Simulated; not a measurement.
**CdS: competing structures**

The calculation used DFT PBE, scalar-relativistic, plane waves, PAW. Settings: cutoff 420 eV, Γ-centred meshes spaced at most about 0.3 Å⁻¹, and about 0.25 Å⁻¹ or finer for metals (2π included), Gaussian smearing. No spin polarisation.

Energies over the elements count from the elements' standard structures at the same level, with no fitted energy shifts.

Temperature and zero-point effects are left out. Larger cells and other orderings weren't all tried, so the list isn't exhaustive. Kohn–Sham gaps at this level usually fall short of measured ones. The zero gap of P6_3/mmc at 21.2 Å³/atom, P4_2/mmc, Pm-3m may come from the functional, which often closes small gaps. The reference form of S is held partly by dispersion forces, which this level lacks.

Invented guesses and database cells were relaxed alike, and ends that match in structure were merged. ΔE counts from the first row. Coordination counts S atoms around Cd (those within 1.25 times the shortest such distance or 1.15 times the sum of covalent radii). The ends were matched against large subsets of the Crystallography Open Database and the Materials Project, so a missing match doesn't prove that a structure is unreported.

```csv
#,reached from,type and space group,atoms,Å³/atom,coordination,ΔE (meV/atom),gap on mesh (eV),in databases,checks
1,a cell as deposited in COD,"wurtzite, P6_3mc (No. 186)",4,26.0,Cd 4,0,1.11,COD,no imaginary mode on a 2×2×1 q mesh
2,a cell as deposited in COD,"zinc blende, F-43m (No. 216)",2,26.0,Cd 4,1,1.04,COD,-
3,"4-connected net, two elements alternating",P4_2/mnm (No. 136),8,27.4,Cd 4,29,1.20,no match,-
4,"4-connected net, two elements alternating",P3_221 (No. 154),6,25.2,Cd 4,77,0.98,no match,-
5,"4-connected net, two elements alternating",I-43m (No. 217),8,33.0,Cd 4,114,1.50,no match,no imaginary mode at Γ (other wave vectors untested)
6,"4-connected net, two elements alternating",Fdd2 (No. 43),4,23.5,Cd 4,119,0.75,no match,-
7,"a relaxed cell, shaken at random and relaxed again",I4mm (No. 107),2,22.5,Cd 5,131,0.49,loose match only,-
8,a Materials Project cell,"rock salt, Fm-3m (No. 225)",2,20.7,Cd 6,136,0.26,Materials Project,-
9,MnAs type (P6_3/mmc),"nickel arsenide, P6_3/mmc (No. 194)",4,21.1,Cd 6,177,0.55,no match,-
10,close-packed metal layers stacked AB,"anti-nickel arsenide, P6_3/mmc (No. 194)",4,21.2,Cd 6,300,0.00,no match,-
11,ordered vacancies on the anion sites of fluorite,P4_2/mmc (No. 131),4,26.7,Cd 4,316,0.00,no match,-
12,"4-connected net, two elements alternating",Pm-3m (No. 221),6,24.5,Cd 4,664,0.00,no match,-
```

The first two are tied within the noise. The first: Space group P6_3mc (No. 186), hexagonal, a = 4.197 Å, c = 6.828 Å. Around Cd lie 4 S at 2.57 Å; S is surrounded by 4 Cd at 2.57 Å. Its energy over the elements is −0.660 eV/atom. It is a structure that the Crystallography Open Database (COD) lists. Another listed form, in F-43m, lies only 1 meV/atom higher, within the functional's error.

```cif
data_structure
_symmetry_space_group_name_H-M 'P 1'
_symmetry_Int_Tables_number 1
_cell_length_a 4.1971
_cell_length_b 4.1971
_cell_length_c 6.8278
_cell_angle_alpha 90.000
_cell_angle_beta 90.000
_cell_angle_gamma 120.000
_cell_volume 104.16
loop_
_atom_site_label
_atom_site_type_symbol
_atom_site_fract_x
_atom_site_fract_y
_atom_site_fract_z
_atom_site_occupancy
Cd1 Cd 0.33333 0.66667 0.00416 1
Cd2 Cd 0.66667 0.33333 0.50416 1
S1 S 0.33333 0.66667 0.38084 1
S2 S 0.66667 0.33333 0.88084 1
```

The second: Space group F-43m (No. 216), cubic, a = 5.926 Å. Around Cd lie 4 S at 2.57 Å; S has 4 Cd at 2.57 Å. Counting S atoms around Cd, the first and the second both have Cd 4. Shaken at random and relaxed again, row 1 came back. Shaken at random and relaxed again, row 12 falls into row 7, 0.53 eV/atom lower, so it is a saddle point or a shallow minimum. Shaken at random and relaxed again, row 3 came back. Shaken at random and relaxed again, row 4 came back. Shaken at random and relaxed again, row 5 came back. Shaken at random and relaxed again, row 6 came back. Shaken at random and relaxed again, row 9 came back. Cells without such a test can be saddle points.

CdS favours tetrahedral networks, as expected for a polar semiconductor in which Cd 5s and 5p states bond with S 3p. Wurtzite and zinc blende share the same nearest-neighbour bonding and differ mainly in stacking, hence their near-degeneracy. Fourfold coordination alone does not secure a low energy, however: the P4_2/mmc and Pm-3m structures lie far higher, probably because their bond angles depart strongly from tetrahedral.

Rock salt gains density at the cost of this directional bonding. Its volume of 20.7 Å³/atom, against 26.0 for wurtzite, means that compression favours it, in line with the known high-pressure behaviour of CdS, although the energies given here do not fix a transition pressure.

Among the fourfold structures the gap widens with volume, from 0.75 eV in Fdd2 to 1.50 eV in I-43m, with P4_2/mmc and Pm-3m as the exceptions. This suggests that the more open networks have narrower bands, though differences in connectivity and bond angles may contribute as well.
